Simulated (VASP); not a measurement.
Crystal: TaF3.

```xyz
4
Lattice="3.9012 0.0000 0.0000 0.0000 3.9012 0.0000 0.0000 0.0000 3.9012" Properties=species:S:1:pos:R:3 pbc="T T T"
Ta    0.0000    0.0000    0.0000
F     0.0000    0.0000    1.9506
F     0.0000    1.9506    0.0000
F     1.9506    0.0000    0.0000
```

* Program: VASP 6.6.1
* Task: relaxation of cell and atoms
* Functional: RPBE
* Dispersion: D3(BJ)
* Potentials or basis: VASP PAW PBE potentials, release 64 (Ta_pv, F)
* Cutoff: 600 eV
* k mesh: 5 × 5 × 5
* Occupations: fermi-dirac, width 0.05 eV
* Spin: no spin polarisation

At the start: pressure 22.9 GPa; volume 14.84 Å³/atom.

Task: Where does the relaxation end?

Result: Over 4 steps the energy falls by 150.2 meV/atom and the volume is 17.26 Å³/atom (+16.3 %); space group Pm-3m (No. 221, to 0.05 Å).

The path:
```tsv
step	energy change (eV)	largest force (eV/Å)	pressure (GPa)	volume (Å³)
1	0.0000	0.0000	22.91	59.37
2	-0.1911	0.0000	-11.14	79.54
3	-0.6007	0.0000	-0.28	69.25
4	-0.6008	0.0000	0.05	69.04
```

Final structure:
```xyz
4
Lattice="4.1024 0.0000 0.0000 0.0000 4.1024 0.0000 0.0000 0.0000 4.1024" Properties=species:S:1:pos:R:3 pbc="T T T"
Ta    0.0000    0.0000    0.0000
F     0.0000    0.0000    2.0512
F     0.0000    2.0512    0.0000
F     2.0512    0.0000    0.0000
```

Caveat: the volume moved by over 15 % at a fixed basis, so the end points are rough; the PAW data sets were made with another functional, which shifts forces and pressure a little; pairwise dispersion overbinds metals, which lowers pressure and volume.

The RPBE+D3(BJ) cell relaxation behind this (4 atoms in its input) needed 22 s of wall time on one MPI rank of AMD EPYC 9R45 (Zen 5). The command was `mpirun -np 1 vasp_std > vasp.out`. The host was shared with other jobs.
